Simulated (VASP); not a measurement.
# ZrH2 (Fm-3m) in VASP: further runs

Aim: see how the results for ZrH2 move with the level of theory and the settings. Levels: PBE+TS-HI, revPBE+D3, PBE. Tasks: density of states, band structure, RPA correlation energy.

All numbers are computed with VASP 6.6.1; they aren't measurements. Logs are shortened: lines on timing, memory, paths and dates and some standing lists are left out, and cuts for length are marked.

### 1 Starting point

Symmetry: Fm-3m, No. 225, cubic system. The conventional cell has a = 4.818 Å, b = 4.818 Å, c = 4.818 Å, α = 90.00°, β = 90.00°, γ = 90.00°. Around Zr (site symmetry m-3m) lie 8 H at 2.09 Å. Around H (site symmetry -43m) lie 4 Zr at 2.09 Å.

The cell is a database's computed one.

### 2 Density of states, PBE+TS-HI

File run.py:

```python
from ase.calculators.vasp import Vasp
from ase.dft.dos import DOS
from ase.io import read

atoms = read('ZrH2.cif', primitive_cell=True, subtrans_included=False)
calc = Vasp(
    directory='calc',
    xc='pbe',
    pp='PBE',
    setups={'base': 'minimal', 'H': '_s'},
    prec='Accurate',
    encut=400,
    ediff=1e-06,
    ismear=0,
    sigma=0.1,
    lreal='Auto',
    lasph=True,
    nelm=80,
    algo='Normal',
    isif=2,
    lwave=False,
    lcharg=False,
    lmaxmix=4,
    ivdw=21,
    lorbit=11,
    kpts=[12, 12, 12],
    gamma=True,
    nbands=14,
)
atoms.calc = calc

print('energy (eV):', atoms.get_potential_energy())
print('free energy (eV):', atoms.get_potential_energy(force_consistent=True))
print('forces (eV/A):')
print(atoms.get_forces())
print('stress (eV/A^3, Voigt):', atoms.get_stress())
print('Fermi level (eV):', calc.get_fermi_level())
dos = DOS(calc, width=0.05, window=(-10, 10), npts=301)
print('E - E_F (eV), DOS (1/eV)')
for e, g in zip(dos.get_energies(), dos.get_dos()):
    print(f'{e:8.3f} {g:10.4f}')
```

File ZrH2.cif:

```cif
data_ZrH2
_cell_length_a 4.81845000
_cell_length_b 4.81845000
_cell_length_c 4.81845000
_cell_angle_alpha 90.00000000
_cell_angle_beta 90.00000000
_cell_angle_gamma 90.00000000
_space_group_name_H-M_alt 'Fm-3m'
_space_group_name_Hall '-F 4 2 3'
_space_group_IT_number 225
loop_
_space_group_symop_operation_xyz
'x,y,z'
'-x,-y,-z'
'-y,x,z'
'y,-x,-z'
'-x,-y,z'
'x,y,-z'
'y,-x,z'
'-y,x,-z'
'x,-y,-z'
'-x,y,z'
'-y,-x,-z'
'y,x,z'
'-x,y,-z'
'x,-y,z'
'y,x,-z'
'-y,-x,z'
'z,x,y'
'-z,-x,-y'
'z,-y,x'
'-z,y,-x'
'z,-x,-y'
'-z,x,y'
'z,y,-x'
'-z,-y,x'
'-z,x,-y'
'z,-x,y'
'-z,-y,-x'
'z,y,x'
'-z,-x,y'
'z,x,-y'
'-z,y,x'
'z,-y,-x'
'y,z,x'
'-y,-z,-x'
'x,z,-y'
'-x,-z,y'
'-y,z,-x'
'y,-z,x'
'-x,z,y'
'x,-z,-y'
'-y,-z,x'
'y,z,-x'
'-x,-z,-y'
'x,z,y'
'y,-z,-x'
'-y,z,x'
'x,-z,y'
'-x,z,-y'
'x,y+1/2,z+1/2'
'-x,-y+1/2,-z+1/2'
'-y,x+1/2,z+1/2'
[... 62 lines left out ...]
'-z+1/2,-x,-y+1/2'
'z+1/2,-y,x+1/2'
'-z+1/2,y,-x+1/2'
'z+1/2,-x,-y+1/2'
'-z+1/2,x,y+1/2'
'z+1/2,y,-x+1/2'
'-z+1/2,-y,x+1/2'
'-z+1/2,x,-y+1/2'
'z+1/2,-x,y+1/2'
'-z+1/2,-y,-x+1/2'
'z+1/2,y,x+1/2'
'-z+1/2,-x,y+1/2'
'z+1/2,x,-y+1/2'
'-z+1/2,y,x+1/2'
'z+1/2,-y,-x+1/2'
'y+1/2,z,x+1/2'
'-y+1/2,-z,-x+1/2'
'x+1/2,z,-y+1/2'
'-x+1/2,-z,y+1/2'
'-y+1/2,z,-x+1/2'
'y+1/2,-z,x+1/2'
'-x+1/2,z,y+1/2'
'x+1/2,-z,-y+1/2'
'-y+1/2,-z,x+1/2'
'y+1/2,z,-x+1/2'
'-x+1/2,-z,-y+1/2'
'x+1/2,z,y+1/2'
'y+1/2,-z,-x+1/2'
'-y+1/2,z,x+1/2'
'x+1/2,-z,y+1/2'
'-x+1/2,z,-y+1/2'
'x+1/2,y+1/2,z'
'-x+1/2,-y+1/2,-z'
'-y+1/2,x+1/2,z'
'y+1/2,-x+1/2,-z'
'-x+1/2,-y+1/2,z'
'x+1/2,y+1/2,-z'
'y+1/2,-x+1/2,z'
'-y+1/2,x+1/2,-z'
'x+1/2,-y+1/2,-z'
'-x+1/2,y+1/2,z'
'-y+1/2,-x+1/2,-z'
'y+1/2,x+1/2,z'
'-x+1/2,y+1/2,-z'
'x+1/2,-y+1/2,z'
'y+1/2,x+1/2,-z'
'-y+1/2,-x+1/2,z'
'z+1/2,x+1/2,y'
'-z+1/2,-x+1/2,-y'
'z+1/2,-y+1/2,x'
'-z+1/2,y+1/2,-x'
'z+1/2,-x+1/2,-y'
'-z+1/2,x+1/2,y'
'z+1/2,y+1/2,-x'
'-z+1/2,-y+1/2,x'
'-z+1/2,x+1/2,-y'
'z+1/2,-x+1/2,y'
'-z+1/2,-y+1/2,-x'
'z+1/2,y+1/2,x'
'-z+1/2,-x+1/2,y'
'z+1/2,x+1/2,-y'
'-z+1/2,y+1/2,x'
'z+1/2,-y+1/2,-x'
'y+1/2,z+1/2,x'
'-y+1/2,-z+1/2,-x'
'x+1/2,z+1/2,-y'
'-x+1/2,-z+1/2,y'
'-y+1/2,z+1/2,-x'
'y+1/2,-z+1/2,x'
'-x+1/2,z+1/2,y'
'x+1/2,-z+1/2,-y'
'-y+1/2,-z+1/2,x'
'y+1/2,z+1/2,-x'
'-x+1/2,-z+1/2,-y'
'x+1/2,z+1/2,y'
'y+1/2,-z+1/2,-x'
'-y+1/2,z+1/2,x'
'x+1/2,-z+1/2,y'
'-x+1/2,z+1/2,-y'
loop_
_atom_site_label
_atom_site_type_symbol
_atom_site_symmetry_multiplicity
_atom_site_Wyckoff_symbol
_atom_site_fract_x
_atom_site_fract_y
_atom_site_fract_z
_atom_site_occupancy
Zr1 Zr 4 a 0.0000000000 0.0000000000 0.0000000000 1
H1 H 8 c 0.2500000000 0.7500000000 0.7500000000 1
```

Potentials or basis: VASP PAW PBE potentials, release 64 (Zr_sv, H_s).

Launch:

```bash
> python run.py
```

Output:

```text
energy (eV): -17.958531859999997
free energy (eV): -17.96267699
forces (eV/A):
[[ 0.  0.  0.]
 [ 0.  0.  0.]
 [-0. -0. -0.]]
stress (eV/A^3, Voigt): [ 0.01674529  0.01674529  0.01674529  0.          0.         -0.        ]
Fermi level (eV): 8.41624498
E - E_F (eV), DOS (1/eV)
 -10.000     0.0000
  -9.933     0.0000
  -9.867     0.0000
  -9.800     0.0000
  -9.733     0.0004
  -9.667     0.0100
[... 293 lines left out ...]
   9.933     1.0079
  10.000     0.6738
```

It took 45 s on 1 thread of AMD EPYC 9R45 (Zen 5), shared host; peak memory 0.12 GiB.

What came out:

```
Free energy                                           : -17.9627 eV
Pressure                                              : -2.7 GPa
Band gap on the k mesh                                : none (metal or under the smearing width)
Valence electrons inside the program's atomic spheres : Zr 9.79; H 0.81
Hirshfeld charges                                     : Zr +0.34; H -0.17 e
Dispersion energy per atom                            : -0.326 eV
```

Levels at points of the mesh, in eV from the Fermi level:
| k point | band 3 | band 4 | band 5 | band 6 | band 7 | band 8 | band 9 | band 10 | band 11 | band 12 |
| --- | --- | --- | --- | --- | --- | --- | --- | --- | --- | --- |
| (0.00, 0.00, 0.00) | -27.08 | -27.08 | -9.64 | -1.45 | -0.33 | -0.33 | -0.33 | 2.21 | 2.21 | 10.71 |
| (0.50, 0.00, 0.00) | -27.16 | -27.16 | -7.45 | -4.56 | -0.21 | -0.21 | 3.56 | 3.56 | 4.58 | 6.39 |
| (0.50, 0.50, 0.00) | -27.29 | -27.29 | -6.58 | -4.66 | -3.35 | 3.72 | 3.80 | 3.80 | 6.65 | 6.65 |

States per cell in windows of 0.5 eV (zero at the Fermi level; states under -8 eV left out):
```
from (eV)  total  Zr1_d  H2_s  H3_s  Zr1_s  Zr1_p  H2_p
     -8.0   0.24   0.01  0.04  0.04   0.03   0.01  0.00
     -7.5   0.37   0.04  0.06  0.06   0.03   0.01  0.00
     -7.0   0.39   0.05  0.07  0.07   0.03   0.01  0.00
     -6.5   0.69   0.15  0.13  0.13   0.02   0.02  0.00
     -6.0   0.38   0.08  0.07  0.07   0.00   0.02  0.00
     -5.5   0.95   0.16  0.19  0.19   0.01   0.05  0.00
     -5.0   0.58   0.09  0.12  0.12   0.00   0.04  0.00
     -4.5   0.11   0.02  0.02  0.02   0.00   0.00  0.00
     -4.0   0.04   0.01  0.01  0.01   0.00   0.00  0.00
     -3.5   0.09   0.03  0.01  0.01   0.00   0.00  0.00
     -3.0   0.13   0.05  0.00  0.00   0.00   0.00  0.00
     -2.5   0.28   0.12  0.00  0.00   0.00   0.00  0.00
     -2.0   0.33   0.14  0.00  0.00   0.00   0.01  0.00
     -1.5   0.33   0.16  0.00  0.00   0.00   0.01  0.00
     -1.0   0.32   0.17  0.00  0.00   0.00   0.00  0.00
     -0.5   0.34   0.20  0.00  0.00   0.00   0.00  0.01
      0.0   0.64   0.43  0.00  0.00   0.00   0.00  0.01
      0.5   0.71   0.48  0.00  0.00   0.00   0.00  0.01
      1.0   0.72   0.47  0.00  0.00   0.01   0.01  0.01
      1.5   0.54   0.37  0.00  0.00   0.00   0.01  0.01
      2.0   0.51   0.37  0.00  0.00   0.00   0.00  0.01
      2.5   0.70   0.52  0.01  0.01   0.00   0.01  0.01
      3.0   0.67   0.54  0.00  0.00   0.00   0.00  0.01
      3.5   0.86   0.70  0.01  0.01   0.00   0.00  0.01
      4.0   0.62   0.46  0.01  0.01   0.01   0.01  0.01
      4.5   0.58   0.33  0.02  0.02   0.03   0.01  0.01
      5.0   0.31   0.12  0.02  0.02   0.01   0.01  0.01
      5.5   0.51   0.23  0.02  0.02   0.06   0.01  0.01
      6.0   0.50   0.20  0.02  0.02   0.06   0.01  0.01
      6.5   0.60   0.23  0.03  0.03   0.07   0.02  0.01
      7.0   0.34   0.12  0.01  0.01   0.04   0.02  0.01
      7.5   0.62   0.20  0.03  0.03   0.05   0.02  0.01
```

Caveat: pairwise dispersion overbinds metals, which lowers pressure and volume.

### 3 Band structure, revPBE+D3 (volume scaled by 1.04)

File run.py:

```python
from ase.calculators.vasp import Vasp
from ase.dft.bandgap import bandgap
from ase.io import read

atoms = read('POSCAR')
calc = Vasp(
    directory='calc',
    xc='revpbe',
    pp='PBE',
    setups={'base': 'minimal', 'H': '_s'},
    prec='Accurate',
    encut=400,
    ediff=1e-06,
    ismear=-1,
    sigma=0.02,
    lreal=False,
    lasph=True,
    nelm=60,
    algo='Normal',
    isif=2,
    lwave=False,
    lcharg=True,
    lmaxmix=4,
    ivdw=11,
    kpts=[10, 10, 10],
    gamma=True,
    nbands=14,
)
atoms.calc = calc

print('energy (eV):', atoms.get_potential_energy())
print('free energy (eV):', atoms.get_potential_energy(force_consistent=True))
efermi = calc.get_fermi_level()
print('Fermi level (eV):', efermi)
path = atoms.cell.bandpath(npoints=40, eps=1e-4)
print('path:', path.path)
calc.set(kpts=path.kpts, reciprocal=True, icharg=11, isym=0, lcharg=False)
calc.calculate(atoms)
print('gap on the path (eV):', bandgap(calc, efermi=efermi)[0])
print('direct gap on the path (eV):', bandgap(calc, efermi=efermi, direct=True)[0])
```

File POSCAR:

```
ZrH2
1.0
    0.0000000000      2.4409289647      2.4409289647
    2.4409289647      0.0000000000      2.4409289647
    2.4409289647      2.4409289647      0.0000000000
Zr H
1 2
Direct
    0.0000000000      0.0000000000      0.0000000000
    0.2500000000      0.2500000000      0.2500000000
    0.7500000000      0.7500000000      0.7500000000
```

Potentials or basis: VASP PAW PBE potentials, release 64 (Zr_sv, H_s).

Launch:

```bash
> python run.py
```

Run time: 11 s. Hardware: 1 thread of AMD EPYC 9R45 (Zen 5), shared host; peak memory 0.12 GiB.

Results (log left out):

```yaml
Band_gap_along_the_path: none (metal or under the smearing width)
Dispersion_energy_per_atom: -0.297 eV
```

Levels at the corners of the path, in eV from the Fermi level:
```
point  band 5  band 6  band 7  band 8  band 9  band 10
    Γ   -9.49   -1.49   -0.31   -0.31   -0.31     2.09
    X   -6.41   -4.73   -3.21    3.51    3.58     3.58
    W   -5.64   -5.64   -2.16    0.99    3.59     4.90
    K   -6.15   -5.17   -2.40    1.95    2.92     4.18
    Γ   -9.49   -1.49   -0.31   -0.31   -0.31     2.09
    L   -7.30   -4.61   -0.20   -0.20    3.36     3.36
    U   -6.15   -5.17   -2.40    1.95    2.92     4.18
    W   -5.64   -5.64   -2.16    0.99    3.59     4.90
    L   -7.30   -4.61   -0.20   -0.20    3.36     3.36
    K   -6.15   -5.17   -2.40    1.95    2.92     4.18
    U   -6.15   -5.17   -2.40    1.95    2.92     4.18
    X   -6.41   -4.73   -3.21    3.51    3.58     3.58
```

Caveat: the log is that of the step along the path at fixed density, whose energy, stress, charges and moments have no meaning; the PAW data sets were made with another functional, which shifts forces and pressure a little; pairwise dispersion overbinds metals, which lowers pressure and volume.

### 4 RPA correlation energy, PBE

File POSCAR:

```
ZrH2
1.0
    0.0000000000      2.4092250000      2.4092250000
    2.4092250000      0.0000000000      2.4092250000
    2.4092250000      2.4092250000      0.0000000000
Zr H
1 2
Direct
    0.0000000000      0.0000000000      0.0000000000
    0.2500000000      0.2500000000      0.2500000000
    0.7500000000      0.7500000000      0.7500000000
```

File INCAR.step1:

```
PREC     = Accurate       # precision mode
ENCUT    = 400            # plane-wave cutoff, eV
EDIFF    = 1E-8           # SCF threshold, eV
ISMEAR   = 0              # smearing method
SIGMA    = 0.05           # smearing width, eV
LREAL    = False          # projectors in reciprocal space
LASPH    = True           # aspherical terms in the spheres
NELM     = 80             # most SCF steps
ALGO     = Normal         # electronic algorithm
LWAVE    = True           # write WAVECAR
LCHARG   = False          # write CHGCAR
GGA      = PE             # functional
```

File INCAR.step2:

```
PREC     = Accurate       # precision mode
ENCUT    = 400            # plane-wave cutoff, eV
EDIFF    = 1E-8           # SCF threshold, eV
ISMEAR   = 0              # smearing method
SIGMA    = 0.05           # smearing width, eV
LREAL    = False          # projectors in reciprocal space
LASPH    = True           # aspherical terms in the spheres
NELM     = 1              # most SCF steps
ALGO     = EIGENVAL       # electronic algorithm
LWAVE    = False          # write WAVECAR
LCHARG   = False          # write CHGCAR
GGA      = PE             # functional
LHFCALC  = True           # exact exchange
AEXX     = 1.0            # exact-exchange fraction
ALDAC    = 0.0          
AGGAC    = 0.0          
ISTART   = 1            
PRECFOCK = Fast
```

File INCAR.step3:

```
PREC     = Accurate       # precision mode
ENCUT    = 400            # plane-wave cutoff, eV
EDIFF    = 1E-8           # SCF threshold, eV
ISMEAR   = 0              # smearing method
SIGMA    = 0.05           # smearing width, eV
LREAL    = False          # projectors in reciprocal space
LASPH    = True           # aspherical terms in the spheres
NELM     = 1              # most SCF steps
ALGO     = Exact          # electronic algorithm
LWAVE    = True           # write WAVECAR
LCHARG   = False          # write CHGCAR
GGA      = PE             # functional
NBANDS   = 531            # bands
LOPTICS  = True           # frequency-dependent dielectric function
ISTART   = 1
```

File INCAR.step4:

```
PREC     = Accurate       # precision mode
ENCUT    = 400            # plane-wave cutoff, eV
EDIFF    = 1E-8           # SCF threshold, eV
ISMEAR   = 0              # smearing method
SIGMA    = 0.05           # smearing width, eV
LREAL    = False          # projectors in reciprocal space
LASPH    = True           # aspherical terms in the spheres
NELM     = 80             # most SCF steps
ALGO     = ACFDT          # electronic algorithm
LWAVE    = False          # write WAVECAR
LCHARG   = False          # write CHGCAR
GGA      = PE             # functional
NBANDS   = 531            # bands
ENCUTGW  = 200            # cutoff of the response function
NOMEGA   = 8              # frequency points
ISTART   = 1            
PRECFOCK = Fast
```

File KPOINTS:

```
Automatic mesh
0
Gamma
  5 5 5
```

Potentials or basis: VASP PAW PBE potentials, release 64 (Zr_sv_GW, H_GW).

Launch:

```bash
> cat potpaw_PBE.64/Zr_sv_GW/POTCAR potpaw_PBE.64/H_GW/POTCAR > POTCAR
> cp INCAR.step1 INCAR
> mpirun -np 1 vasp_std > vasp.out
> cp INCAR.step2 INCAR
> mpirun -np 1 vasp_std > vasp.out
> cp INCAR.step3 INCAR
> mpirun -np 1 vasp_std > vasp.out
> cp INCAR.step4 INCAR
> mpirun -np 1 vasp_std > vasp.out
```

OUTCAR:

```text
PREC = Accurate
   ENCUT = 400
   EDIFF = 1E-8
   ISMEAR = 0
   LREAL = False
   LASPH = True
   NELM = 80
   GGA = PE
   ENCUTGW = 200
   ISTART = 1
   PRECFOCK = Fast

 ion  position               nearest neighbor table
   1  0.000  0.000  0.000-
   2  0.250  0.250  0.250-
   3  0.750  0.750  0.750-

  LATTYP: Found a face centered cubic cell.
 ALAT       =     4.8184500000

  Lattice vectors:

 A1 = (   0.0000000000,   2.4092250000,   2.4092250000)
 A2 = (   2.4092250000,   0.0000000000,   2.4092250000)
 A3 = (   2.4092250000,   2.4092250000,   0.0000000000)

Analysis of symmetry for initial positions (statically):
[... 142 lines left out ...]
   NKREDY  =     1    reduce k-point grid by
   NKREDZ  =     1    reduce k-point grid by
   AEXX    =    1.0000 exact exchange contribution
   HFSCREEN=    0.0000 screening length (either q_TF or 0.3 A-1)
   HFSCREENC=   0.0000 screening length for correlation (either q_TF or 0.3 A-1)
   ENCUTFOCK=  -1.0 apply spherical cutoff to Coloumb kernel
   IVDW    =     0    specifies the selected vdW correction
   LEPSILON=     F    determine dielectric tensor
   LRPA    =     F    only Hartree local field effects (RPA)
   LRPAFORCE           =     F    calculate RPA forces
   ENCUTGW             = 200.0    cutoff for response function in eV
   ENCUTGWSOFT         = 160.0    soft cutoff for Coulomb kernel in GW response function in eV
   ENCUTLF             =  -1.0    cutoff for local field effects
   NELMGW              =     1    number of iterations in solving QP/BSE equation
   NELMHF              =     1    number of iterations in the inner HF iteration
   NKREDLFX            =     1    NKREDLFY  =   1   NKREDLFZ  =   1
 non-spin polarized calculation
 Gauss-broadening in eV      SIGMA  =   0.05
  energy-cutoff  :      400.00
  volume of cell :       27.97
 maximum number of plane-waves:       531
 NGX is ok and might be reduce to    24
  NGX = 14; NGY = 14; NGZ = 14
   NGX = 11   NGY = 11   NGZ = 11
 maximum number of plane-waves:       186

      cutoff energy     smooth cutoff   RPA   correlation   Hartree contr. to MP2
---------------------------------------------------------------------------------
            200.000           160.000      -20.2896380384      -41.0941508119
            190.476           152.381      -20.0894119838      -40.8669626554
            181.406           145.125      -19.8809594431      -40.6287341944
            172.768           138.214      -19.6660871303      -40.3812535466
            164.541           131.632      -19.4453465952      -40.1247180816
            156.705           125.364      -19.2167149203      -39.8564819775
            149.243           119.394      -18.9841724273      -39.5809485814
            142.136           113.709      -18.7441229432      -39.2934189016
  linear regression
  converged value                          -22.5661203093      -43.7546708470
```

Wall time 34 min (1 thread of Intel Xeon Platinum 8175M at 2.50GHz (Skylake/Cascade Lake), shared host); peak memory 0.8 GiB.

What came out:

| Item | Value |
| --- | --- |
| Band gap on the k mesh, mean-field level | none (metal or under the smearing width) |
| RPA correlation energy | -7.522 eV/atom |
| RPA total energy per cell | -52.735 eV |
| RPA correlation energy per cell | -22.566 eV |

Caveat: the k mesh is coarse (spacing up to 0.45 Å⁻¹), so the values aren't converged; the ground state has no gap, which makes the many-body step unreliable.
